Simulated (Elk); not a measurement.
# AgCl (Chlorargyrite) (Fm-3m) in Elk: notebook, part 2 of 2

Elk 11.2.3 (patched build).

## (3) Band structure, PBEsol

elk.in

```
tasks
  0
  21

xctype
  22

rgkmax
  8.0

gmaxvr
  14.0

lmaxapw
  9

lmaxo
  8

nrmtscf
  1.5

nempty
  8

epspot
  1e-06

epsengy
  1e-05

maxscl
  120

stype
  3

swidth
  0.001837466

tforce
  .true.

plot1d
  10 80
  0.0 0.0 0.0
  0.5 0.0 0.5
  0.5 0.25 0.75
  0.375 0.375 0.75
  0.0 0.0 0.0
  0.5 0.5 0.5
  0.625 0.25 0.625
  0.5 0.25 0.75
  0.5 0.5 0.5
  0.375 0.375 0.75

sppath
  './'

avec
  0.00000000000 5.16840095085 5.16840095085
  5.16840095085 0.00000000000 5.16840095085
  5.16840095085 5.16840095085 0.00000000000

atoms
  2
  'Ag.in'
  1
  0.0000000000 0.0000000000 0.0000000000   0.000 0.000 0.000
  'Cl.in'
  1
  0.5000000000 0.5000000000 0.5000000000   0.000 0.000 0.000

ngridk
  8 8 8
```

Ag.in

```
 'Ag'                                       : spsymb
 'silver'                                   : spname
  -47.0000                                  : spzn
   196631.6998                              : spmass
  0.291730E-06    2.6000    45.2731    600    : rminsp, rmt, rmaxsp, nrmt
  15                                        : nstsp
   1   0   1   2.00000  T                   : nsp, lsp, ksp, occsp, spcore
   2   0   1   2.00000  T
   2   1   1   2.00000  T
   2   1   2   4.00000  T
   3   0   1   2.00000  T
   3   1   1   2.00000  T
   3   1   2   4.00000  T
   3   2   2   4.00000  T
   3   2   3   6.00000  T
   4   0   1   2.00000  F
   4   1   1   2.00000  F
   4   1   2   4.00000  F
   4   2   2   4.00000  F
   4   2   3   6.00000  F
   5   0   1   1.00000  F
   1                                        : apword
    0.1500   0  F                           : apwe0, apwdm, apwve
   0                                        : nlx
   6                                        : nlorb
   0   2                                    : lorbl, lorbord
    0.1500   0  F                           : lorbe0, lorbdm, lorbve
    0.1500   1  F
   1   2                                    : lorbl, lorbord
    0.1500   0  F                           : lorbe0, lorbdm, lorbve
    0.1500   1  F
   2   2                                    : lorbl, lorbord
    0.1500   0  F                           : lorbe0, lorbdm, lorbve
    0.1500   1  F
   0   2                                    : lorbl, lorbord
    0.1500   0  F                           : lorbe0, lorbdm, lorbve
   -3.4920   0  T
   1   2                                    : lorbl, lorbord
    0.1500   0  F                           : lorbe0, lorbdm, lorbve
   -2.0961   0  T
   2   2                                    : lorbl, lorbord
    0.1500   0  F                           : lorbe0, lorbdm, lorbve
   -0.2735   0  T
```

Cl.in

```
 'Cl'                                       : spsymb
 'chlorine'                                 : spname
  -17.0000                                  : spzn
   64626.86550                              : spmass
  0.485071E-06    2.2000    34.3879    400    : rminsp, rmt, rmaxsp, nrmt
   7                                        : nstsp
   1   0   1   2.00000  T                   : nsp, lsp, ksp, occsp, spcore
   2   0   1   2.00000  T
   2   1   1   2.00000  T
   2   1   2   4.00000  T
   3   0   1   2.00000  F
   3   1   1   2.00000  F
   3   1   2   3.00000  F
   1                                        : apword
    0.1500   0  F                           : apwe0, apwdm, apwve
   0                                        : nlx
  4    : nlorb
   0   2                                    : lorbl, lorbord
    0.1500   0  F                           : lorbe0, lorbdm, lorbve
    0.1500   1  F
   1   2                                    : lorbl, lorbord
    0.1500   0  F                           : lorbe0, lorbdm, lorbve
    0.1500   1  F
   0   2                                    : lorbl, lorbord
    0.1500   0  F                           : lorbe0, lorbdm, lorbve
   -0.7601   0  T
   2   2
    0.3000   0  F
    0.3000   1  F
```

Potentials or basis: APW+lo.

Launch:

```console
OMP_NUM_THREADS=2 elk
```

INFO.OUT:

```text
┌─────────────────────────┐
│ Elk code version 11.2.3 │
└─────────────────────────┘

All units are atomic (Hartree, Bohr, etc.)

┌─────────────────────────────────────────────────┐
│ Ground-state run starting from atomic densities │
└─────────────────────────────────────────────────┘

Lattice vectors :
   0.000000000       5.168400951       5.168400951
   5.168400951       0.000000000       5.168400951
   5.168400951       5.168400951       0.000000000

Reciprocal lattice vectors :
 -0.6078461566      0.6078461566      0.6078461566
  0.6078461566     -0.6078461566      0.6078461566
  0.6078461566      0.6078461566     -0.6078461566

Unit cell volume      :    276.1204604
Brillouin zone volume :   0.8983405761

Muffin-tin inner radius fraction :   0.1000000000E-01

Nuclei treated as point charges

Species : 1 (Ag)
 parameters loaded from : Ag.in
 name : silver
 nuclear charge    :   -47.00000000
 electronic charge :    47.00000000
 atomic mass :    196631.6998
 muffin-tin radius :    2.600000000
 number of radial points in muffin-tin :    897
 inner part over the whole radius :   0.9903506966E-02
 number on inner part of muffin-tin    :    645
 approximate nuclear radius :   0.8648227117E-04
 number of mesh points to nuclear radius :    334
 atomic positions (lattice), magnetic fields (Cartesian) :
  1 :   0.00000000  0.00000000  0.00000000    0.00000000  0.00000000  0.00000000

Species : 2 (Cl)
 parameters loaded from : Cl.in
 name : chlorine
[... 200 lines left out ...]
 valence                     :    26.00000000
 interstitial                :    2.563295903
 muffin-tins (core leakage)
  species : 1 (Ag)
   atom 1                    :    45.81094384     ( -0.1153519417E-05)
  species : 2 (Cl)
   atom 1                    :    15.62576026     (  0.1384662470E-04)
 total in muffin-tins        :    61.43670410
 total calculated charge     :    63.99990941
 total charge                :    64.00000000
 error                       :   0.9058500321E-04

RMS change in Kohn-Sham potential (target) :   0.1972609370E-07 (  0.1000000000E-05)
Absolute change in total energy (target)   :   0.6105391549E-05 (  0.1000000000E-04)

Convergence targets achieved

┌──────────────────┐
│ Loop number : 16 │
└──────────────────┘

Energies :
 Fermi                       :     0.14411490023480
 sum of occupied eigenvalues :     -3443.6843143992
 electron kinetic            :      6023.2206345732
 core electron kinetic       :      5807.2237261394
 Coulomb                     :     -11624.414121382
 Coulomb potential           :     -9237.8426039979
 nuclear-nuclear             :     -638.22344352191
 electron-nuclear            :     -12749.040239758
 Madelung                    :     -7005.4928193836
 xc potential                :     -229.06234497451
 exchange                    :     -170.82250155476
 correlation                 :     -3.6208886887545
 electron entropic           :    -0.39767673615046E-06
 total energy                :     -5775.6368774505
[... 9 lines left out ...]
Charges :
 core                        :    38.00000000
 valence                     :    26.00000000
 interstitial                :    2.563295910
 muffin-tins (core leakage)
  species : 1 (Ag)
   atom 1                    :    45.81094382     ( -0.1153520024E-05)
  species : 2 (Cl)
   atom 1                    :    15.62576027     (  0.1384662604E-04)
 total in muffin-tins        :    61.43670409
 total calculated charge     :    63.99990941
 total charge                :    64.00000000
 error                       :   0.9058501570E-04

┌──────────────────────────────┐
│ Self-consistent loop stopped │
└──────────────────────────────┘

Wrote STATE.OUT

Warning : forces can be off the total's slope at a low rgkmax or by a GGA

Forces :
 species :    1 (Ag)
  atom :    1
   Hellmann-Feynman          :     0.00000000    0.00000000    0.00000000
   IBS                       :    -0.00000000   -0.00000000   -0.00000000
   total force               :    -0.00000000   -0.00000000    0.00000000
   total magnitude           :     0.00000000
 species :    2 (Cl)
  atom :    1
   Hellmann-Feynman          :     0.00000000    0.00000000    0.00000000
   IBS                       :     0.00000000    0.00000000   -0.00000000
   total force               :     0.00000000    0.00000000   -0.00000000
   total magnitude           :     0.00000000
```

stdout:

```text
┌─────────────────────────────────┐
│ Elk code version 11.2.3 started │
└─────────────────────────────────┘

Info(readinput): the functional depends on the density's gradient
 twice the muffin-tin radial points are taken where nrmtscf is not given

┌──────────────────┐
│ Current task : 0 │
└──────────────────┘

┌───────────────────┐
│ Current task : 21 │
└───────────────────┘

Info(bandstr):
 Band structure plot written to BAND_Sss_Aaaaa.OUT
 for all species and atoms

 Columns in the file are :
  distance, eigenvalue, total atomic character, l character (l = 0...3)

 Fermi energy is at zero in plot

 Vertex location lines written to BANDLINES.OUT

┌──────────────────┐
│ Elk code stopped │
└──────────────────┘
```

BANDLINES.OUT:

```text
0.000000000      -5.529392162
   0.000000000       3.324148411

  0.6078461566      -5.529392162
  0.6078461566       3.324148411

  0.9117692349      -5.529392162
  0.9117692349       3.324148411

   1.126675304      -5.529392162
   1.126675304       3.324148411

   1.771393513      -5.529392162
   1.771393513       3.324148411

   2.297803726      -5.529392162
   2.297803726       3.324148411

   2.670031958      -5.529392162
   2.670031958       3.324148411

   2.884938028      -5.529392162
   2.884938028       3.324148411

   3.314750167      -5.529392162
   3.314750167       3.324148411

   3.686978398      -5.529392162
   3.686978398       3.324148411
```

It took 13 s on 2 threads of Arm Neoverse V1, shared host; peak memory 0.09 GiB.

What came out:

* Free energy: -157163.0859 eV
* Band gap on the k mesh: 0.73 eV, indirect (least direct gap 3.18 eV)
* Band gap along the path: 0.73 eV, indirect (least direct gap 2.99 eV)

Levels at the corners of the path, in eV from the valence-band top:
```csv
point,band 9,band 10,band 11,band 12,band 13,band 14,band 15,band 16,band 17,band 18
Γ,-2.61,-2.61,-2.51,-2.51,-2.51,0.73,10.56,10.56,10.56,12.14
X,-3.03,-2.39,-2.10,-2.10,-1.99,2.15,7.74,8.61,11.60,11.60
W,-2.15,-2.15,-2.09,-2.09,-1.31,4.14,7.71,7.71,7.84,13.46
K,-2.50,-2.16,-1.98,-1.78,-1.15,3.46,7.07,8.01,9.71,11.60
Γ,-2.61,-2.61,-2.51,-2.51,-2.51,0.73,10.56,10.56,10.56,12.14
L,-2.23,-2.23,-1.90,0.00,0.00,3.91,6.67,7.38,7.38,13.34
U,-2.50,-2.16,-1.98,-1.78,-1.15,3.46,7.07,8.01,9.71,11.60
W,-2.15,-2.15,-2.09,-2.09,-1.31,4.14,7.71,7.71,7.84,13.46
L,-2.23,-2.23,-1.90,0.00,0.00,3.91,6.67,7.38,7.38,13.34
K,-2.50,-2.16,-1.98,-1.78,-1.15,3.46,7.07,8.01,9.71,11.60
```

## (4) Against experiment

Step 2. Measured gap of AgCl: 3.249 eV (indirect; a printed reference work, data compilation). This calculation gives 0.62 eV (-2.63 eV). So large a miss can be the level of theory's own, or it may mean another phase, state or a wrong row. Spin-orbit coupling on Ag is left out. The value is that of LDA, without temperature or zero-point motion. Semilocal functionals fall short of measured gaps as a rule.

Step 3. A measured gap of AgCl is 3.249 eV (indirect; a printed reference work, data compilation); the calculated 0.73 eV misses it by -2.52 eV. So large a miss can be the level of theory's own, or it may mean another phase, state or a wrong row. Spin-orbit coupling on Ag is left out. The value is that of PBEsol, without temperature or zero-point motion. Semilocal functionals fall short of measured gaps as a rule.
